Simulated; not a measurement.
## CrCuSe2: the effect of functional

CrCuSe2:

```xyz
4
Lattice="1.8740 1.0820 6.5833 -1.8740 1.0820 6.5833 0.0000 -2.1640 6.5833" Properties=species:S:1:pos:R:3 pbc="T T T"
Se    0.0000    0.0000    5.1547
Se    0.0000    0.0000   14.5952
Cu    0.0000    0.0000   16.9059
Cr    0.0000    0.0000    0.0000
```

The cell isn't the ideal one: volume scaled by 1.06.

Alike in all runs:

| Item | Value |
| --- | --- |
| Program | unnamed code |
| Task | single point |
| Potentials or basis | built-in PAW |
| k mesh | 9 × 9 × 9 |
| Occupations | fermi-dirac, width 0.05 eV |
| Spin | collinear spin, ferromagnetic start |
| Starting moments | [0.0, 0.0, 0.6, 3.0] μB |

```csv
functional,cutoff,gap on the mesh (eV),pressure (GPa),largest force (eV/Å)
LDA,420 eV (not typed: the program's choice for these potentials),?,?,?
PBEsol,420 eV (not typed: the program's choice for these potentials),0.09,-6.7,0.82
r2SCAN,500 eV (not typed: the program's choice for these potentials),0.24,-3.7,0.89
```

Question: What does the run with functional LDA give?

Answer: gap on the mesh 0.08 eV; pressure -9.6 GPa; largest force 0.83 eV/Å.

Caveats: odd divisions of the mesh miss points on the zone boundary, where band edges often lie, so the gap on the mesh can be too wide; only a ferromagnetic start was run, and an antiferromagnetic order may lie lower in energy; the PAW data sets come from PBE, with cores solved anew for the run's functional, which leaves a small shift of forces and pressure; the magnetic or orbital state may not be the lowest (some runs).

A k mesh can miss the band edges.

Wall time of the runs with 4 atoms in the input: LDA single point, 42 s; PBEsol single point, 75 s; r2SCAN single point, 2.9 min. They ran on 2 threads of AMD EPYC 7R43 (Zen 3). Launch command: `dft run input.yaml --threads 2 --pin off --max-ram 5632MiB --backend cpu --events-out ev --progress --plain --runs-dir out`. This isn't a like-for-like benchmark. The hosts were shared with other jobs. The program was a development build.
